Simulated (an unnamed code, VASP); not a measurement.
**One calculation of MgSb, two programs**

```
CELL_PARAMETERS angstrom
3.51155 0.00000 0.00000
-1.75578 3.04109 0.00000
0.00000 0.00000 4.55495
ATOMIC_POSITIONS crystal
Mg 0.00000 0.00000 0.00000
Sb 0.66667 0.33333 0.50000
```

Change from the starting cell: strain -0.050 along x and y, +0.050 along z, atoms carried along.

Alike in both runs: task single point; functional LDA; k mesh 15 × 15 × 12; occupations gaussian, width 0.15 eV; no spin polarisation.

|  | VASP | unnamed code |
| --- | --- | --- |
| version | VASP 6.6.1 | unnamed code |
| potentials or method | VASP PAW LDA potentials, release 64 (Mg, Sb) | scalar-relativistic, plane waves, PAW |
| plane-wave cutoff (eV) | 520 | 420 |
| valence electrons in the cell | 7 | 25 |

The unnamed code gave:

* gap on the k mesh at the Fermi level (eV): none
* pressure (GPa): -1.8
* largest component of the traceless stress (GPa): 1.81

**Question.** Which values does VASP return?

**Answer.** gap on the k mesh at the Fermi level (eV): none; pressure (GPa): -1.9; largest component of the traceless stress (GPa): 1.76.

A gap of «none» marks a metal or a gap that the smearing closes. The two sets of potentials don't hold the same shells in valence.

Spin-orbit coupling is left out, which matters for the levels of Sb.
